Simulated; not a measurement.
The system is GaNi.

```
Ga Ni
1.0
     2.88600    0.00000    0.00000
     0.00000    2.88600    0.00000
     0.00000    0.00000    2.88600
Ga Ni
1 1
Direct
  0.00000 0.00000 0.00000
  0.50000 0.50000 0.50000
```

| Quantity | Value |
| --- | --- |
| Program | unnamed code |
| Task | single point |
| Functional | PBE |
| Potentials or basis | built-in PAW |
| Cutoff | 420 eV (not typed: the program's choice for these potentials) |
| k mesh | 9 × 9 × 9 |
| Occupations | fermi-dirac, width 0.05 eV |
| Spin | collinear spin, ferromagnetic start |
| Starting moments | [0.0, 1.0] μB |

On this cell: pressure 5.6 GPa; largest force zero by symmetry; net moment 0.00 μB per cell; band gap on the k mesh none (metal or under the smearing width).

The same run follows on a disturbed copy (atoms moved at random, drawn with an rms of 0.05 Å):

```xyz
2
Lattice="2.8860 0.0000 0.0000 0.0000 2.8860 0.0000 0.0000 0.0000 2.8860" Properties=species:S:1:pos:R:3 pbc="T T T"
Ga   -0.0226    0.0083    0.0014
Ni    1.4868    1.4494    1.4647
```

Task: What does the disturbed cell give?

Result: The energy (extrapolated to zero smearing) moves by +6.5 meV/atom; pressure 5.9 GPa; largest force 0.377 eV/Å; net moment 0.00 μB per cell; band gap on the k mesh none (metal or under the smearing width).

Forces on the atoms (eV/Å):
```
Ga   0.360 -0.010  0.112
Ni  -0.360  0.010 -0.112
```

Stress tensor (GPa, compression positive):
```
 5.74 -0.02  0.22
-0.02  6.05 -0.01
 0.22 -0.01  6.02
```

Caveats: the starting moments weren't kept.

Cost: of two timed runs behind this (PBE single point; inputs of 2 atoms), the shorter took 2.9 s of wall time and the longer 42 s, on 2 threads of Intel Xeon at 2.7 GHz. Launch command: `dft run input.yaml --threads 2 --pin off --max-ram 5120MiB --backend cpu --events-out ev --progress --plain --runs-dir out`. The hosts were shared, so the times are rough. The program was a development build.
